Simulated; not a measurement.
SiO₂: enthalpy against pressure

SiO₂, Imma, a = 5.230 Å, b = 9.476 Å, c = 8.873 Å. This isn't the usual stable structure of the compound. The program: LDA, PAW, 420 eV, Γ-centred 6×6×6 mesh on 12 atoms, Gaussian smearing 0.02 eV; no spin polarisation. Cell and atoms are relaxed at each pressure, and no other structure is tried, so the rows at high pressure may lie past a change of phase. y is the enthalpy over the state at zero pressure; there V0 = 18.323 Å³/atom. The pressures are the targets, met within 0.03 GPa.

```
P (GPa) y (eV/atom)
   -1.0      -0.1159
    0.0       0.0000
    1.0       0.1059
    4.0            ?
   12.0       1.0411
   25.0       2.0250
```

Q: Fit y = c1 P + c2 P² + c3 P³ to the other rows, say what c1 and c2 mean, and predict the missing value.

A: Least squares on the rows shown. y = 0.11111 P − 0.0027913 P² + 6.3480×10⁻⁵ P³. Since dH/dP = V, c1 is V0: 0.11111 eV/GPa × 160.2 = 17.800 Å³ against 18.323; c2 = −V0/(2B0) gives B0 = 20 GPa, where a Birch–Murnaghan fit to the volumes of the same runs (not shown) gives 39 GPa: a cubic over this range folds the higher terms into c2. Above P = −c2/(3 c3) = 15 GPa the cubic's slope, the volume, would rise with pressure, so the form fails there. At P = 4.0 the fit asked for gives 0.4038 eV/atom. The run gave 0.3762 eV/atom, so the fit is 0.0276 eV/atom too high, 1.3 % of the span of the series, against an rms of 0.0016 eV/atom on the fitted rows. With a term in P⁴ added, a fit to the same known rows (none to spare) predicts 0.3823 eV/atom, so most of the miss is curvature that the known rows already hold.

Timing: 11 of the runs behind this (inputs of 12 atoms) took 15 s to 3.4 min of wall time each (median 54 s), on 2 threads of Arm Neoverse V2 or Intel Xeon Platinum 8559C (Emerald Rapids). For example: LDA cell relaxation, 1.8 min. Launch command: `dft run input.yaml --threads 2 --pin off --max-ram 5120MiB --backend cpu --events-out ev --progress --plain --runs-dir out`. The hosts were shared, and the program was a development build.
